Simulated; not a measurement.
# Ni: the effect of functional

Ni:

```
CELL_PARAMETERS angstrom
-1.40192 1.40192 1.40192
1.40192 -1.40192 1.40192
1.40192 1.40192 -1.40192
ATOMIC_POSITIONS crystal
Ni 0.00000 0.00000 0.00000
```

This isn't the form of Ni at room conditions, which is fcc.

The cell isn't the ideal one: volume scaled by 1.04.

Alike in all runs:

| Item | Value |
| --- | --- |
| Program | unnamed code |
| Task | single point |
| Potentials or basis | all-electron LAPW, scalar-relativistic |
| Cutoff | 329 eV (chosen from the basis error) |
| Basis error allowed | 0.001 eV/atom |
| k mesh | 13 × 13 × 13 |
| Occupations | fermi-dirac, width 0.05 eV |
| Spin | collinear spin, ferromagnetic start |
| Starting moments | [1.0] μB |

| functional | pressure (GPa) | moment (μB) |
| --- | --- | --- |
| LDA | -17.1 | 0.58 |
| PBEsol | ? | ? |
| r2SCAN | -8.0 | 0.66 |

Question: What does the run with functional PBEsol give?

Answer: Pressure -9.9 GPa; moment 0.61 μB.

Time and hardware: 3 timed runs behind this needed 5.6 to 15 s of wall time each, on 2 threads of Arm Neoverse V1 or Arm Neoverse V2. The hosts were shared with other jobs. The program was a development build.
